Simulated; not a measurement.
## Cu3Pd: the effect of functional

Cu3Pd:

```
CELL_PARAMETERS angstrom
3.73856 0.00000 0.00000
0.00000 3.73856 0.00000
0.00000 0.00000 3.73856
ATOMIC_POSITIONS crystal
Pd 0.00000 0.00000 0.00000
Cu 0.50000 0.50000 0.00000
Cu 0.50000 0.00000 0.50000
Cu 0.00000 0.50000 0.50000
```

The cell isn't the ideal one: volume scaled by 1.04.

Alike in all runs:

```yaml
Program: an electronic-structure code
Task: single point
Potentials_or_basis: built-in PAW
k_mesh: 7 × 7 × 7
Occupations: fermi-dirac, width 0.05 eV
Spin: no spin polarisation
```

| functional | cutoff | pressure (GPa) |
| --- | --- | --- |
| LDA | 420 eV (not typed: the program's choice for these potentials) | -15.6 |
| PBEsol | 420 eV (not typed: the program's choice for these potentials) | ? |
| r2SCAN | 500 eV (not typed: the program's choice for these potentials) | -7.7 |

Problem. What does the run with functional PBEsol give?

Solution. Pressure -10.0 GPa.

Caveats: the PAW data sets come from PBE, with cores solved anew for the run's functional, which leaves a small shift of forces and pressure.

Wall-clock times with 4 atoms in the input: LDA single point, 2.5 s; PBEsol single point, 2.6 s; r2SCAN single point, 6.1 s. They ran on one thread of Intel Xeon at 2.3 GHz. Each time covers all that its run computed. The hosts were shared, so the times are rough. The program was a development build.
